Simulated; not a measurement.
# Structure relaxation of BaAl2Te4

The calculation used DFT PBE, scalar-relativistic, plane waves, PAW.

The start is a database structure of BaAl2Te4, space group P4/nbm (No. 125).

Input of the last, converged step (default PAW datasets):

```yaml
crystal:
  lattice:
    - [8.516, 0.0, 0.0]
    - [0.0, 8.516, 0.0]
    - [0.0, 0.0, 6.713]
  atoms:
    - { symbol: Ba, position: [0.0, 0.0, 0.0] }
    - { symbol: Ba, position: [0.5, 0.5, 0.0] }
    - { symbol: Al, position: [0.5, 0.0, 0.0] }
    - { symbol: Al, position: [0.0, 0.5, 0.0] }
    - { symbol: Al, position: [0.5, 0.0, 0.5] }
    - { symbol: Al, position: [0.0, 0.5, 0.5] }
    - { symbol: Te, position: [0.668, 0.832, 0.7484] }
    - { symbol: Te, position: [0.168, 0.668, 0.7484] }
    - { symbol: Te, position: [0.332, 0.168, 0.7484] }
    - { symbol: Te, position: [0.832, 0.332, 0.7484] }
    - { symbol: Te, position: [0.668, 0.168, 0.2516] }
    - { symbol: Te, position: [0.168, 0.332, 0.2516] }
    - { symbol: Te, position: [0.332, 0.832, 0.2516] }
    - { symbol: Te, position: [0.832, 0.668, 0.2516] }
basis:
  ecutwfc: 420
kpoints:
  mp_grid: { grid: [4, 4, 4] }
hamiltonian:
  xc: pbe
scf:
  occupations: { method: gaussian, width: 0.02 }
output:
  forces: true
  stress: true
  eigenvalues: true
relax:
  adjacent_minimum: "off"
  f_tol: 0.01
  max_steps: 80
  cell: { stress_tol: 0.05 }
```

Launched as:

```bash
dft run input.yaml --threads 1 --pin off --max-ram 2560MiB --backend cpu --events-out ev --progress --plain --runs-dir out
```

Time: 6.1 min on 1 thread of Intel(R) Xeon(R) Processor @ 2.70GHz (shared host), peak memory 1.1 GiB.

The program printed at the end:

```
SCF converged after 6 iterations
Free energy (F): -69901.499166 eV
Harris-Foulkes:  -69901.499166 eV  (|F-HF|=8.15e-10)
Internal energy: -69901.499166 eV  (E = F + TS)
E sigma→0 (E₀):  -69901.499166 eV
Fermi energy:    6.341613 eV
--- Per-component energies (eV) ---
  E_band       = -2464.025738
  E_kinetic    = 1868.083185
  E_local      = -13419.907387  (includes V_loc(G=0)·N_el)
  E_nonlocal   = -2325.146251
  E_hartree    = 7881.515005
  E_xc         = -1487.888328
  E_vxc        = -1218.138667  (∫ρ·V_xc dr)
  E_paw        = -49622.860016  (= ΣΔE_a)
  E_vpaw       = -3131.945061  (= ΣTr[D̂ρ^β])
  E_aug_tail   = -0.001573  (compensation charges beyond the density's cutoff)
  E_ewald      = -12795.293801
  E_smearing   =  0.000000  (= −TS)
  E_closure    = 0.000000  (closes the sum)
  Σ components = -69901.499166   (vs F -69901.499166, Δ=0.00e0)
--- Forces (eV/Å), atoms counted from 1 ---
  atom   1  Ba     0.00000000     0.00000000     0.00000000
  atom   2  Ba     0.00000000     0.00000000     0.00000000
  atom   3  Al     0.00000000     0.00000000     0.00000000
  atom   4  Al     0.00000000     0.00000000     0.00000000
  atom   5  Al     0.00000000     0.00000000     0.00000000
  atom   6  Al     0.00000000     0.00000000     0.00000000
  atom   7  Te    -0.00420558     0.00420558    -0.00163439
  atom   8  Te    -0.00420558    -0.00420558    -0.00163439
  atom   9  Te     0.00420558    -0.00420558    -0.00163439
  atom  10  Te     0.00420558     0.00420558    -0.00163439
  atom  11  Te    -0.00420558    -0.00420558     0.00163439
  atom  12  Te    -0.00420558     0.00420558     0.00163439
  atom  13  Te     0.00420558     0.00420558     0.00163439
  atom  14  Te     0.00420558    -0.00420558     0.00163439
  max |Σ_I F_I| component: 3.47e-18 eV/Å
--- Stress (GPa, compression-positive) ---
        0.003526       0.000000       0.000000
        0.000000       0.003526       0.000000
        0.000000       0.000000       0.040405
  P = ⅓ Tr σ = 0.0158 GPa (0.158 kbar)
--- Relaxed structure (4 steps of the walk, 4 accepted, 1 SCFs on fresh bases) ---
  F+E_penalty+E_count = -69901.49916616 eV   max|allowed force component| = 4.206e-3 eV/Å   (the final SCF, on the basis selected at the relaxed cell)
  cell:  # Å, volume = 507.5193 Å³
    - [8.670679, 0.000000, 0.0]
    - [0.000000, 8.670679, 0.0]
    - [0.0, 0.0, 6.750661]
  atoms:
    - { symbol: Ba, position: [0.000000, 0.000000, 0.000000] }
    - { symbol: Ba, position: [0.5, 0.5, 0.000000] }
    - { symbol: Al, position: [0.5, 0.000000, 0.000000] }
    - { symbol: Al, position: [0.000000, 0.5, 0.000000] }
    - { symbol: Al, position: [0.5, 0.000000, 0.5] }
    - { symbol: Al, position: [0.000000, 0.5, 0.5] }
    - { symbol: Te, position: [0.667150, 0.832850, 0.749996] }
    - { symbol: Te, position: [0.167150, 0.667150, 0.749996] }
    - { symbol: Te, position: [0.332850, 0.167150, 0.749996] }
    - { symbol: Te, position: [0.832850, 0.332850, 0.749996] }
    - { symbol: Te, position: [0.667150, 0.167150, 0.250004] }
    - { symbol: Te, position: [0.167150, 0.332850, 0.250004] }
    - { symbol: Te, position: [0.332850, 0.832850, 0.250004] }
    - { symbol: Te, position: [0.832850, 0.667150, 0.250004] }
```

Absolute energies hang on the potentials; compare differences alone.

The result has space group P4/nbm (No. 125). Around Ba lie 8 Te at 3.64 Å and 4 Al at 4.34 Å; Al on Wyckoff site c (2 atoms of the primitive cell) is coordinated by 4 Te at 2.66 Å and 2 Al at 3.38 Å; around Al on Wyckoff site d (2 atoms of the primitive cell) lie 4 Te at 2.66 Å and 2 Al at 3.38 Å; around Te lie 2 Al at 2.66 Å.

Against the elements it lies at -0.910 eV/atom. Energies over the elements count from the elements' standard structures at the same level, with no empirical corrections.

Spin–orbit coupling is left out.

Symmetry constrained the relaxation, so the result can be a saddle point.